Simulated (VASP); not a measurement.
Crystal: Al2O3.

```xyz
10
Lattice="2.3988 1.3849 4.4627 -2.3988 1.3849 4.4627 0.0000 -2.7699 4.4627" Properties=species:S:1:pos:R:3 pbc="T T T"
Al    0.0000    0.0000    9.2806
Al    0.0000    0.0000    4.1075
Al    0.0000    0.0000    6.6941
Al    0.0000    0.0000    0.0000
O    -0.6910   -1.2973    5.4640
O    -1.4690   -0.0502    7.9241
O     0.7780   -1.2471    7.9241
O    -0.7780    1.2471    5.4640
O     1.4690    0.0502    5.4640
O     0.6910    1.2973    7.9241
```

Measurements of this composition are mostly on another form, of space group No. 167.

* Program: VASP 6.6.1
* Task: relaxation of cell and atoms
* Functional: PBE
* Potentials or basis: VASP PAW PBE potentials, release 64 (Al, O)
* Cutoff: 600 eV
* k mesh: 7 × 7 × 7
* Occupations: fermi-dirac, width 0.05 eV
* Spin: no spin polarisation

At the start: pressure 7.6 GPa; volume 8.90 Å³/atom.

Task: Where does the relaxation end?

Result: Over 8 steps the energy falls by 7.0 meV/atom and the volume is 9.20 Å³/atom (+3.4 %); space group R-3 (No. 148, to 0.05 Å).

Step by step:
```csv
step,energy change (eV),largest force (eV/Å),pressure (GPa),volume (Å³)
1,0.0000,0.2432,7.63,88.96
2,-0.0024,0.4144,-6.36,94.52
3,-0.0677,0.1086,0.18,91.70
4,-0.0696,0.0271,0.00,91.91
5,-0.0696,0.0282,-0.02,91.92
6,-0.0698,0.0179,0.04,91.93
7,-0.0698,0.0180,0.05,91.93
8,-0.0698,0.0095,-0.02,91.96
```

Final structure:
```cif
data_structure
_symmetry_space_group_name_H-M 'P 1'
_symmetry_Int_Tables_number 1
_cell_length_a 5.3148
_cell_length_b 5.3148
_cell_length_c 5.3148
_cell_angle_alpha 54.270
_cell_angle_beta 54.270
_cell_angle_gamma 54.270
_cell_volume 91.96
loop_
_atom_site_label
_atom_site_type_symbol
_atom_site_fract_x
_atom_site_fract_y
_atom_site_fract_z
_atom_site_occupancy
Al1 Al 0.69340 0.69340 0.69340 1
Al2 Al 0.30660 0.30660 0.30660 1
Al3 Al 0.50000 0.50000 0.50000 1
Al4 Al 0.00000 0.00000 0.00000 1
O1 O 0.10782 0.39620 0.72049 1
O2 O 0.27951 0.89218 0.60380 1
O3 O 0.60380 0.27951 0.89218 1
O4 O 0.39620 0.72049 0.10782 1
O5 O 0.72049 0.10782 0.39620 1
O6 O 0.89218 0.60380 0.27951 1
```

Time and hardware: the PBE cell relaxation behind this (10 atoms in its input) took 7.4 min (wall time) on one MPI rank of Intel Xeon 6975P-C (Granite Rapids). The command was `mpirun -np 1 vasp_std > vasp.out`. The host was shared with other jobs, which can slow a run.
